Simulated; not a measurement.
**CaSiO₃: what a change does to the field gradients**

Base: an entry of the Crystallography Open Database (COD), ions relaxed with PBE at fixed cell.

```xyz
30
Lattice="6.6501 0.0000 0.0000 1.5945 6.5044 0.0000 1.0594 3.0805 8.7093" Properties=species:S:1:pos:R:3 pbc="T T T"
Ca    6.1089    4.9212    0.0023
Ca    3.1951    4.6636    8.7070
Ca    5.6424    7.0214    2.9229
Ca    3.6616    2.5635    5.7864
Ca    6.8628    2.8264    3.0648
Ca    2.4412    6.7585    5.6445
Si    4.1180    4.0271    2.6275
Si    5.1860    5.5577    6.0818
Si    2.6947    4.7679    0.1359
Si    6.6093    4.8170    8.5734
Si    2.3543    6.3497    2.5675
Si    6.9497    3.2352    6.1418
O     4.4173    2.7267    3.5234
O     4.8867    6.8581    5.1859
O     5.5118    4.7892    2.2963
O     3.7922    4.7957    6.4130
O     3.3392    3.6227    1.1977
O     5.9648    5.9622    7.5116
O     2.7529    7.0561    7.8766
O     6.5511    2.5288    0.8327
O     4.9088    8.7537    8.1859
O     4.3952    0.8311    0.5235
O     1.7201    5.6749    1.1832
O     7.5839    3.9100    7.5262
O     7.8974    6.9875    3.5531
O     1.4066    2.5974    5.1562
O     1.8680    0.9747    2.2408
O     7.4360    8.6102    6.4685
O     3.0402    5.0597    3.3872
O     6.2638    4.5252    5.3221
```

Atom numbers follow the list; atoms alike are taken as one site, whose name carries the number of the first.

Computed with an electronic-structure code: DFT, PBE, plane waves and PAW, scalar-relativistic, 420 eV cutoff, Γ-centred 4×4×3 k-points, Fermi–Dirac smearing 0.02 eV.

Gradients in 10²¹ V/m², for some of the sites:

```
site  atoms  V_zz base  η base  V_zz variant  η variant
 Ca1      1       3.42    0.67          3.45       0.69
 Ca3      3       2.26    0.74          1.94       0.73
 Ca4      4       2.26    0.74          2.26       0.70
 Ca5      5      -4.17    0.95         -4.18       0.99
 Si7      7       3.20    0.63         -4.13       0.92
Si10     10      -4.32    0.93         -4.32       0.93
Si11     11       3.11    0.42          3.01       0.40
 O13     13       4.18    0.36          2.57       0.57
 O14     14       4.18    0.36          4.21       0.36
 O15     15       4.53    0.27          4.37       0.25
 O17     17       7.22    0.73          7.12       0.75
 O27     27       4.31    0.19          4.30       0.19
 O29     29       6.93    0.68          6.61       0.71
 O30     30       6.93    0.68          6.97       0.69
```

Problem. Which change was made?
A. volume scaled by 1.03, ions at fixed fractional positions
B. volume scaled by 0.97, ions at fixed fractional positions
C. atom 13 (O) moved by 0.10 Å along (0.000, 0.100, 0.000) Å
D. x and y stretched by 2 %, ions at fixed fractional positions

Solution. C. It leaves 30 symmetry-distinct sites where the base has 15, which no other option does. The largest change of V_zz along a kept axis is on O13, from 4.18 to 2.57. In per cent, |V_zz| changes by -14 to +1 on Ca, -3 to 0 on Si, -39 to +1 on O (all sites that start above 0.5, bar those whose gradient vanishes or changes sign or whose main axis turns by over 40°). Where |V_zz| stays above 0.1 and the axes keep their order, η moves most on O13, from 0.36 to 0.57. On Si7 the largest principal value lies along another axis in the second run, so the two V_zz can't be compared directly. The table leaves out 16 of the 30 sites, with |V_zz| up to 7.23; their tensors move by 0.06 at most along any direction. The statements above cover all sites.

For the variant: The atoms aren't relaxed after the move (largest force 3.8 eV/Å).

Time and hardware: 5 timed runs behind this (inputs of 30 atoms) took 1.9 to 7.1 min of wall time each (median 2.6 min), on one thread of Arm Neoverse V2. Launch command: `dft run input.yaml --threads 1 --pin off --max-ram 3072MiB --backend cpu --events-out ev --progress --plain --runs-dir out`. The hosts were shared, so the times are rough. The program was a development build.
